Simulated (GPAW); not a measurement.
Runs of GPAW 26.7.0 on Al. The structure is hexagonal, space group P6_3/mmc (No. 194). The conventional cell has a = 2.812 Å, b = 2.812 Å, c = 4.867 Å, α = 90.00°, β = 90.00°, γ = 120.00°. Al (site symmetry -6m2) has 12 Al at 2.81 to 2.93 Å as nearest neighbours. This isn't the form of Al at room conditions, which is fcc.

| task | level | potentials or basis | cell | band path | band points | optimizer | fmax | max steps | pressure (GPa) | V0 of scaled cells (Å³/atom) | B0 (GPa) |
| --- | --- | --- | --- | --- | --- | --- | --- | --- | --- | --- | --- |
| band structure | PBEsol | PAW data sets generated in the run's folder for this functional, pw | as given | GMKGALHA,LM,KH | 60 | - | - | - | -1.2 | - | - |
| equation of state | LDA | the program's PAW data sets (release 1.2.1) made for this functional, pw | as given | - | - | - | - | - | - | (a) | 82 |
| band structure | LDA | the program's PAW data sets (release 1.2.1) made for this functional, pw | as given | GMKGALHA,LM,KH | 60 | - | - | - | -2.9 | - | - |
| equation of state | PBEsol | PAW data sets generated in the run's folder for this functional, pw | as given | - | - | - | - | - | - | 16.42 | (b) |
| relaxation of cell and atoms | PBEsol+D3(BJ) | PAW data sets generated in the run's folder for this functional, pw | relaxed | - | - | BFGS | 0.02 eV/Å | 60 | -0.1 | - | - |

Alike in all rows: no spin polarisation; k mesh 11 × 11 × 6; cutoff (eV) 600; smearing fermi-dirac 0.05 eV.

Fill in the values left out.

(a) 16.04; (b) 80.

Caveats: the cell was scaled at fixed shape and fractional positions, which overstates the stiffness of a crystal with free parameters, most of all of layers and chains (some runs); the real-space grid changes only in steps as the cell moves (some runs); pairwise dispersion overbinds metals, which lowers pressure and volume (some runs).

Not every run made on this cell is shown here.

Wall times with 2 atoms in the input: LDA band structure, 15 s; PBEsol band structure, 16 s; PBEsol+D3(BJ) cell relaxation, 34 s; LDA equation of state, 69 s; PBEsol equation of state, 72 s. They ran on one thread of Arm Neoverse V2 or Intel Xeon 6975P-C (Granite Rapids). Each time covers all that its run computed. The hosts were shared, so the times are rough.
